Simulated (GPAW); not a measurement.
Al2O3:

```xyz
10
Lattice="2.3988 1.3849 4.4627 -2.3988 1.3849 4.4627 0.0000 -2.7699 4.4627" Properties=species:S:1:pos:R:3 pbc="T T T"
Al    0.0000    0.0000    9.2806
Al    0.0000    0.0000    4.1075
Al    0.0000    0.0000    6.6941
Al    0.0000    0.0000    0.0000
O    -0.6910   -1.2973    5.4640
O    -1.4690   -0.0502    7.9241
O     0.7780   -1.2471    7.9241
O    -0.7780    1.2471    5.4640
O     1.4690    0.0502    5.4640
O     0.6910    1.2973    7.9241
```

Measurements of this composition are mostly on another form, of space group No. 167.

Base run:

```yaml
Program: GPAW 26.7.0
Functional: LDA
Potentials_or_basis: the program's PAW data sets (release 1.2.1) made for this functional
Cutoff: 800 eV
Basis: pw
k_mesh: 5 × 5 × 5
Occupations: fermi-dirac, width 0.05 eV
Spin: no spin polarisation
```

Its results: band gap on the k mesh 5.99 eV, indirect (least direct gap 6.01 eV); pressure -1.4 GPa; largest force 0.085 eV/Å.

Question: The run is repeated on the same cell with these changes: functional from LDA to PBE; potentials or basis from the program's PAW data sets (release 1.2.1) made for this functional to GPAW PAW data sets (gpaw-data 1.2.1). What comes out?

Answer: Band gap on the k mesh 6.09 eV, indirect (least direct gap 6.10 eV); pressure 10.4 GPa; largest force 0.336 eV/Å.

Wall time of the runs with 10 atoms in the input: LDA band structure, 6.5 min; PBE band structure, 6.6 min. They ran on one thread of Arm Neoverse V1. This isn't a like-for-like benchmark. The hosts were shared, so the times are rough.
